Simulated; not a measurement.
ZnGaAsSe: what symmetry allows forces and stress to be

```xyz
4
Lattice="2.0782 1.1998 6.7027 -2.0782 1.1998 6.7027 0.0000 -2.3997 6.7027" Properties=species:S:1:pos:R:3 pbc="T T T"
Zn    0.0000    0.0000   -0.0293
Ga    0.0000    0.0000   10.0161
As    0.0000    0.0000    2.9108
Se    0.0000    0.0000   12.2374
```

Method: DFT PBEsol, scalar-relativistic, plane waves, PAW.

Cutoff 420 eV; k points 12×12×12 on the computed 4-atom cell (Γ-centred); Gaussian smearing, width 0.05 eV; no spin polarisation.

This distorted cell has space group R3m, with 6 operations.

**Question.** Without a calculation: in which directions can each atom feel a force?

**Answer.** A force must be left unchanged by every operation that keeps its atom in place, so it lies in the space that those operations leave fixed. Atoms that the group maps onto each other feel forces of one size.
```tsv
atom	site symmetry	operations at the site	equivalent to atom	allowed force (Cartesian)
Zn1	3m	6	1	along (0.00, 0.00, 1.00)
Ga2	3m	6	2	along (0.00, 0.00, 1.00)
As3	3m	6	3	along (0.00, 0.00, 1.00)
Se4	3m	6	4	along (0.00, 0.00, 1.00)
```

That leaves 4 independent force components of 12, tied by 1 condition that the forces sum to zero, so 3 remain. A relaxation in this cell that keeps the symmetry moves the atoms in these directions alone.

**Question.** And the stress tensor?

**Answer.** It must be invariant under the point group, which leaves 2 independent components: yz, xz, xy vanish; xx = yy.

**Question.** Do the computed values obey this?

**Answer.** Yes. Forces (eV/Å):
```
Zn1  0.000  0.000  0.187
Ga2  0.000  0.000 -1.825
As3  0.000  0.000 -2.452
Se4  0.000  0.000  4.090
```

Stress (GPa, compression positive, xx yy zz yz xz xy): -3.48 -3.48 2.65 0.00 0.00 0.00. The program imposes the same operations on density, forces and stress, so this confirms the analysis and is no independent test of the calculation.

Timing: the PBEsol single point behind this (4 atoms in its input) took 15 s on one thread (processor not recorded). The program was a development build.
